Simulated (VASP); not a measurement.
# YI under changes of volume

One of the cells (38.291 Å³/atom); the others are scaled copies at fixed shape and fractional positions:

```
I Y
1.0
     3.98217    0.00000    0.00000
    -1.99109    3.44866    0.00000
     0.00000    0.00000   11.15285
I Y
2 2
Cartesian
  1.9911 1.1496 2.0078
  0.0000 2.2991 9.1451
  0.0000 2.2991 4.1631
  1.9911 1.1496 6.9898
```

The cell comes from a database or a generator and needn't be the stable form of this composition.

| Item | Value |
| --- | --- |
| Program | VASP 6.6.1 |
| Functional | PBE |
| Potentials or basis | VASP PAW PBE potentials, release 64 (I, Y_sv) |
| Cutoff | 520 eV |
| k mesh | 8 × 8 × 3 |
| Occupations | fermi-dirac, width 0.05 eV |
| Spin | no spin polarisation |

| volume (Å³/atom) | energy over the lowest point (meV/atom) | pressure (GPa) | largest force (eV/Å) |
| --- | --- | --- | --- |
| 35.288 | 13.67 | 2.3 | 0.341 |
| 36.039 | 4.86 | 1.5 | 0.203 |
| 36.789 | 0.00 | 0.7 | 0.085 |
| 38.291 | ? | ? | ? |
| 39.042 | 5.58 | -1.3 | 0.256 |
| 39.793 | 13.11 | -1.9 | 0.351 |

**Question.** What does the run at 38.291 Å³/atom give?

**Answer.** Energy over the lowest point 0.69 meV/atom; pressure -0.7 GPa; largest force 0.158 eV/Å.

Worked out: A Birch-Murnaghan fit of order 3 (a polynomial in V^(-2/3)) to the other rows has its minimum at 37.45 Å³/atom with B0 = V·E''(V) = 35 GPa and B' = 4.0 at fixed shape and positions, which overstates the stiffness. It gives 0.69 meV/atom at 38.291 Å³/atom, against the run's 0.69, and -dE/dV = -0.7 GPa, against -0.7.

Energies are extrapolated to zero smearing.

Caveats: this functional lacks dispersion, which binds the layers, so the pressure and a relaxed spacing across them are unreliable.

Cost: 6 timed runs behind this (PBE equation of state; inputs of 4 atoms) needed 86 to 95 s of wall time each (median 90 s), on one MPI rank of Intel Xeon Platinum 8559C (Emerald Rapids). Launch command: `mpirun -np 1 vasp_std > vasp.out`. The hosts were shared with other jobs.
